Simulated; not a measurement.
## Levels at Γ against strain in SrGaGeH

```yaml
crystal:
  lattice:
    - [4.22210, 0.00000, 0.00000]
    - [-2.11105, 3.65645, 0.00000]
    - [0.00000, 0.00000, 4.96910]
  atoms:
    - { symbol: Sr, position: [0.00000, 0.00000, 0.00000] }
    - { symbol: Ga, position: [0.66667, 0.33333, 0.55850] }
    - { symbol: Ge, position: [0.33333, 0.66667, 0.44020] }
    - { symbol: H, position: [0.66667, 0.33333, 0.90560] }
```

Atoms are numbered in the order listed.

The cell is COD entry 4124013, as deposited and not checked against the literature; nothing was relaxed.

Theory: DFT, PBEsol, all-electron LAPW, scalar-relativistic.

Sampling and basis: a Γ-centred 8×8×6 k mesh, Fermi–Dirac smearing of 0.03 eV, basis error target 1 meV/atom, no spin polarisation.

The strain is applied along the Cartesian axes of the cell as listed (the other components stay zero). Fractional coordinates are held (clamped ions).

The valence-band top of this crystal doesn't lie at Γ but 0.63 eV above the top filled level there.

Only quantities that a quadratic follows smoothly over the whole series are listed; rougher ones are left out.

| εxx = εyy | direct gap at Γ (eV) |
| --- | --- |
| -0.0200 | 1.492 |
| 0.0000 | 1.281 |
| 0.0100 | 1.183 |
| 0.0200 | 1.091 |

(1) Fit the series and give the slopes at zero strain.

(2) One run, at εxx = εyy = -0.0100, is withheld. Predict its row.

Answers

(1) Least-squares fits y = p0 + p1 x + p2 x² to the rows give direct gap at Γ (eV): p1 = -10, p2 = 27.

(2) The fits give 1.384; the run gave 1.384.

Run times: 5 timed runs behind this (inputs of 4 atoms) needed 2 to 2.8 min of wall time each (median 2.2 min), on one thread of Arm Neoverse V2. Launch command: `dft run input.yaml --threads 1 --pin off --max-ram 4096MiB --backend cpu --events-out ev --progress --plain --runs-dir out`. The hosts were shared, and the program was a development build.
